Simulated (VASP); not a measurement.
# CsH (Pm-3m) in VASP: a series of runs

The runs below take CsH through single point, with PBE.

Program: VASP 6.6.1. These are calculated values, not measurements. Logs are shortened: lines on timing, memory, paths and dates and some standing lists are left out, and cuts for length are marked.

## 1. The cell of the first run

It takes space group Pm-3m (No. 221, cubic). Conventional cell: a = 3.750 Å, b = 3.750 Å, c = 3.750 Å, α = 90.00°, β = 90.00°, γ = 90.00°. Cs (site symmetry m-3m) is surrounded by 8 H at 3.25 Å. H (site symmetry m-3m) has 8 Cs at 3.25 Å as nearest neighbours.

The cell comes from a database or a generator and needn't be the stable form of this composition.

## 2. Single point, PBE (Na replaced by Cs, lengths x 1.238, strained and moved within the space group)

INCAR reads:

```
SYSTEM = CsH
ALGO     = Fast           ! electronic algorithm
EDIFF    = 1E-6           ! SCF threshold, eV
ENCUT    = 520            ! plane-wave cutoff, eV
GGA      = PE             ! functional
ISIF     = 2              ! what is computed and relaxed
ISMEAR   = 0              ! smearing method
LASPH    = .True.         ! aspherical terms in the spheres
LCHARG   = .False.        ! write CHGCAR
LREAL    = .False.        ! projectors in reciprocal space
LWAVE    = .False.        ! write WAVECAR
NBANDS   = 12             ! bands
NELM     = 100            ! most SCF steps
PREC     = Accurate       ! precision mode
SIGMA    = 0.1            ! smearing width, eV
```

KPOINTS reads:

```
k-points
0
Gamma
  6 6 6
  0 0 0
```

POSCAR reads:

```
CsH
1.0
    3.7495697257      0.0000000000      0.0000000000
    0.0000000000      3.7495697257      0.0000000000
    0.0000000000      0.0000000000      3.7495697257
Cs H
1 1
Direct
    0.0000000000      0.0000000000      0.0000000000
    0.5000000000      0.5000000000      0.5000000000
```

Potentials or basis: VASP PAW PBE potentials, release 64 (Cs_sv, H).

Launch:

```console
cat potpaw_PBE.64/Cs_sv/POTCAR potpaw_PBE.64/H/POTCAR > POTCAR
mpirun -np 1 vasp_std > vasp.out
```

OUTCAR:

```text
SYSTEM = CsH
   EDIFF = 1E-6
   ENCUT = 520
   GGA = PE
   ISIF = 2
   ISMEAR = 0
   LASPH = .True.
   LREAL = .False.
   NELM = 100
   PREC = Accurate

 ion  position               nearest neighbor table
   1  0.000  0.000  0.000-
   2  0.500  0.500  0.500-

  LATTYP: Found a simple cubic cell.
 ALAT       =     3.7495697257

  Lattice vectors:

 A1 = (   3.7495697257,   0.0000000000,   0.0000000000)
 A2 = (   0.0000000000,   3.7495697257,   0.0000000000)
 A3 = (   0.0000000000,   0.0000000000,   3.7495697257)

Analysis of symmetry for initial positions (statically):
=====================================================================
 Subroutine PRICEL returns:
 Original cell was already a primitive cell.

 Routine SETGRP: Setting up the symmetry group for a
 simple cubic supercell.

 Subroutine GETGRP returns: Found 48 space group operations
 (whereof 48 operations were pure point group operations)
 out of a pool of 48 trial point group operations.

The static configuration has the point symmetry O_h .

Analysis of symmetry for dynamics (positions and initial velocities):
=====================================================================
 Subroutine PRICEL returns:
 Original cell was already a primitive cell.

 Routine SETGRP: Setting up the symmetry group for a
 simple cubic supercell.

 Subroutine GETGRP returns: Found 48 space group operations
 (whereof 48 operations were pure point group operations)
 out of a pool of 48 trial point group operations.

The dynamic configuration has the point symmetry O_h .

 Subroutine INISYM returns: Found 48 space group operations
 (whereof 48 operations are pure point group operations),
 and found     1 'primitive' translations

----------------------------------------------------------------------------------------

                                     Primitive cell

  volume of cell :      52.7162

  direct lattice vectors                    reciprocal lattice vectors
     3.749569726  0.000000000  0.000000000     0.266697267  0.000000000  0.000000000
     0.000000000  3.749569726  0.000000000     0.000000000  0.266697267  0.000000000
     0.000000000  0.000000000  3.749569726     0.000000000  0.000000000  0.266697267

  length of vectors
     3.749569726  3.749569726  3.749569726     0.266697267  0.266697267  0.266697267

  position of ions in fractional coordinates (direct lattice)
     0.000000000  0.000000000  0.000000000
     0.500000000  0.500000000  0.500000000

  ion indices of the primitive-cell ions
   primitive index   ion index
                 1           1
                 2           2

----------------------------------------------------------------------------------------

 KPOINTS: k-points

Automatic generation of k-mesh.
 Grid dimensions read from file:
 generate k-points for:    6    6    6

 Generating k-lattice:

  Cartesian coordinates                     Fractional coordinates (reciprocal lattice)
     0.044449545  0.000000000  0.000000000     0.166666667  0.000000000  0.000000000
     0.000000000  0.044449545  0.000000000     0.000000000  0.166666667  0.000000000
     0.000000000  0.000000000  0.044449545     0.000000000  0.000000000  0.166666667

  Length of vectors
     0.044449545  0.044449545  0.044449545

  Shift w.r.t. Gamma in fractional coordinates (k-lattice)
     0.000000000  0.000000000  0.000000000

 Subroutine IBZKPT returns following result:
 ===========================================

 Found     20 irreducible k-points:

 Following reciprocal coordinates:
            Coordinates               Weight
  0.000000  0.000000  0.000000      1.000000
  0.166667  0.000000  0.000000      6.000000
  0.333333  0.000000  0.000000      6.000000
  0.500000  0.000000  0.000000      3.000000
  0.166667  0.166667  0.000000     12.000000
  0.333333  0.166667  0.000000     24.000000
[... 12 lines left out ...]
  0.500000  0.500000  0.333333      6.000000
  0.500000  0.500000  0.500000      1.000000
   k-points           NKPTS =     20   k-points in BZ     NKDIM =     20   number of bands    NBANDS=     12
   number of dos      NEDOS =    301   number of ions     NIONS =      2
   total plane-waves  NPLWV =  21952
   dimension x,y,z NGX =    28 NGY =   28 NGZ =   28
   dimension x,y,z NGXF=    56 NGYF=   56 NGZF=   56
   ions per type =               1   1
   NGX,Y,Z   is equivalent  to a cutoff of  12.41, 12.41, 12.41 a.u.
   NGXF,Y,Z  is equivalent  to a cutoff of  24.83, 24.83, 24.83 a.u.
 SYSTEM =  CsH
   PREC   = accura    normal or accurate (medium, high low for compatibility)
   ISTART =      0    job   : 0-new  1-cont  2-samecut
   ICHARG =      2    charge: 1-file 2-atom 10-const
   ISPIN  =      1    spin polarized calculation?
   LNONCOLLINEAR =      F non collinear calculations
   LSORBIT =      F    spin-orbit coupling
   LASPH  =      T    aspherical Exc in radial PAW
   ENCUT  =  520.0 eV  38.22 Ry    6.18 a.u.   6.97  6.97  6.97*2*pi/ulx,y,z
   NELM   =    100;   NELMIN=  2; NELMDL= -5     # of ELM steps
   EDIFF  = 0.1E-05   stopping-criterion for ELM
   LREAL  =      F    real-space projection
   EDIFFG = 0.1E-04   stopping-criterion for IOM
   NSW    =      0    number of steps for IOM
   IBRION =     -1    ionic relax: 0-MD 1-quasi-New 2-CG
   NFREE  =      0    steps in history (QN), initial steepest desc. (CG)
   ISIF   =      2    stress and relaxation
   ISYM   =      2    0-nonsym 1-usesym 2-fastsym
   POTIM  = 0.5000    time-step for ionic-motion
   TEBEG  =    0.0;   TEEND  =   0.0 temperature during run
   PSTRESS=    0.0 pullay stress
   NELECT =      10.0000    total number of electrons
   NUPDOWN=      -1.0000    fix difference up-down
   EMIN   =  10.00;   EMAX   =-10.00  energy-range for DOS
   EFERMI =   0.00;   METHOD = LEGACY
   ISMEAR =     0;   SIGMA  =   0.10  broadening in eV -4-tet -1-fermi 0-gaus
   EFERMI_NEDOS =   21; number of points for ismear=-14 and -15
   IALGO  =     68    algorithm
   IMIX   =      4    mixing-type and parameters
     AMIX     =   0.40;   BMIX     =  1.00
     AMIX_MAG =   1.60;   BMIX_MAG =  1.00
  volume/ion in A,a.u.               =      26.36       177.87
  Fermi-wavevector in a.u.,A,eV,Ry     =   0.940647  1.777565 12.038666  0.884817
  Thomas-Fermi vector in A             =   2.068080
   LORBIT       =      0    0 simple, 1 ext, 2 COOP (PROOUT), +10 PAW based schemes
   GGA     = PE    functional components
   LHFCALC =     F    Hartree Fock is set to
   AEXX    =    0.0000 exact exchange contribution
   IVDW    =     0    specifies the selected vdW correction
   LEPSILON=     F    determine dielectric tensor
   LRPA    =     F    only Hartree local field effects (RPA)
 non-spin polarized calculation
 RMM-DIIS sequential band-by-band and
 Gauss-broadening in eV      SIGMA  =   0.10
  energy-cutoff  :      520.00
  volume of cell :       52.72
 maximum number of plane-waves:      1452
 NGX is ok and might be reduce to    28
   NGX = 13   NGY = 13   NGZ = 13

 number of electron      10.0000001 magnetization

 Free energy of the ion-electron system (eV)
  ---------------------------------------------------
  ext. energy  EPLUGINS =         0.00000000
  ---------------------------------------------------
  free energy    TOTEN  =        -4.42958711 eV

  energy without entropy =       -4.42958711  energy(sigma->0) =       -4.42958711

 E-fermi :   1.3627     XC(G=0):  -8.1645

 val. band max:        0.9059602838   @ k =   0.5000   0.5000   0.5000
 cond. band min:       3.5975992572   @ k =   0.5000   0.5000   0.5000
 fundamental gap:      2.6916389734
 Fermi energy:         1.3627133293

 k-point     1 :       0.0000    0.0000    0.0000
  band No.  band energies     occupation
      1     -20.8946      2.00000
      2      -6.8640      2.00000
      3      -6.8640      2.00000
      4      -6.8640      2.00000
      5      -1.1064      2.00000
      6       4.2569      0.00000
      7       4.2569      0.00000
      8       8.4975      0.00000
      9      10.6453      0.00000
     10      10.6454      0.00000
     11      10.6454      0.00000
     12      11.6660      0.00000

 k-point     2 :       0.1667    0.0000    0.0000
  band No.  band energies     occupation
      1     -20.8494      2.00000
      2      -7.3745      2.00000
      3      -6.8207      2.00000
      4      -6.8207      2.00000
      5      -0.6761      2.00000
      6       4.4276      0.00000
      7       4.7783      0.00000
      8       7.9065      0.00000
      9       9.0623      0.00000
     10       9.0623      0.00000
     11      10.7512      0.00000
     12      12.3169      0.00000

 k-point     3 :       0.3333    0.0000    0.0000
  band No.  band energies     occupation
      1     -20.7561      2.00000
      2      -8.2145      2.00000
      3      -6.7316      2.00000
      4      -6.7316      2.00000
      5       0.1745      2.00000
      6       4.3786      0.00000
      7       4.8318      0.00000
      8       7.6405      0.00000
      9       7.6405      0.00000
     10       9.3250      0.00000
     11      10.9832      0.00000
     12      11.5651      0.00000
[... 226 lines left out ...]
 k-point    19 :       0.5000    0.5000    0.3333
  band No.  band energies     occupation
      1     -20.4046      2.00000
      2      -8.0243      2.00000
      3      -8.0243      2.00000
      4      -7.6387      2.00000
      5       0.4123      2.00000
      6       4.1633      0.00000
      7       4.1633      0.00000
      8       4.5308      0.00000
      9       9.5516      0.00000
     10      12.5568      0.00000
     11      12.5568      0.00000
     12      13.0357      0.00000

 k-point    20 :       0.5000    0.5000    0.5000
  band No.  band energies     occupation
      1     -20.3608      2.00000
      2      -7.9564      2.00000
      3      -7.9564      2.00000
      4      -7.9564      2.00000
      5       0.9060      2.00000
      6       3.5976      0.00000
      7       3.5976      0.00000
      8       3.5976      0.00000
      9      13.1165      0.00000
     10      13.2116      0.00000
     11      13.2130      0.00000
     12      13.2130      0.00000

------------------------ aborting loop because EDIFF is reached ----------------------------------------

  FORCE on cell =-STRESS in cart. coord.  units (eV):
  Direction    XX          YY          ZZ          XY          YZ          ZX
  --------------------------------------------------------------------------------------
  -------------------------------------------------------------------------------------
  Total        0.4143855      0.4143855      0.4143855     -0.0000000     -0.0000000      0.0000000
  in kB       12.5942081     12.5942081     12.5942081     -0.0000000     -0.0000000      0.0000000
  external PRESSURE =      12.5942081 kB  Pullay stress =       0.0000000 kB

 VOLUME and BASIS-vectors are now :
 -----------------------------------------------------------------------------
  energy-cutoff  :      520.00
  volume of cell :       52.72
      direct lattice vectors                 reciprocal lattice vectors
     3.749569726  0.000000000  0.000000000     0.266697267  0.000000000  0.000000000
     0.000000000  3.749569726  0.000000000     0.000000000  0.266697267  0.000000000
     0.000000000  0.000000000  3.749569726     0.000000000  0.000000000  0.266697267

 POSITION                                       TOTAL-FORCE (eV/Angst)
 -----------------------------------------------------------------------------------
      0.00000      0.00000      0.00000         0.000000      0.000000      0.000000
      1.87478      1.87478      1.87478         0.000000      0.000000      0.000000
 -----------------------------------------------------------------------------------
    total drift:                                0.000000      0.000000      0.000000

  FREE ENERGIE OF THE ION-ELECTRON SYSTEM (eV)
  ---------------------------------------------------
  free  energy   TOTEN  =        -4.4295871146 eV

  energy  without entropy=       -4.4295871146  energy(sigma->0) =       -4.42958711
```

Wall time 6.4 s (1 thread of AMD EPYC 9R45 (Zen 5), shared host); peak memory 0.12 GiB.

Results:

- Free energy: -4.4296 eV
- Pressure: 1.3 GPa
- Band gap on the k mesh: 2.69 eV, direct

Levels at points of the mesh, in eV from the valence-band top:
| k point | band 1 | band 2 | band 3 | band 4 | band 5 | band 6 | band 7 | band 8 | band 9 | band 10 |
| --- | --- | --- | --- | --- | --- | --- | --- | --- | --- | --- |
| (0.00, 0.00, 0.00) | -21.80 | -7.77 | -7.77 | -7.77 | -2.01 | 3.35 | 3.35 | 7.59 | 9.74 | 9.74 |
| (0.50, 0.00, 0.00) | -21.61 | -9.48 | -7.59 | -7.59 | -0.19 | 2.76 | 4.18 | 6.22 | 6.22 | 9.85 |
| (0.50, 0.50, 0.00) | -21.44 | -9.12 | -9.12 | -7.43 | -1.34 | 4.56 | 6.51 | 7.13 | 7.13 | 7.20 |
| (0.50, 0.50, 0.50) | -21.27 | -8.86 | -8.86 | -8.86 | 0.00 | 2.69 | 2.69 | 2.69 | 12.21 | 12.31 |

Caveat: spin-orbit coupling is left out, which moves the levels of the heavy elements. A k mesh can miss the band edges.

(Part 1 of 2 ends here.)
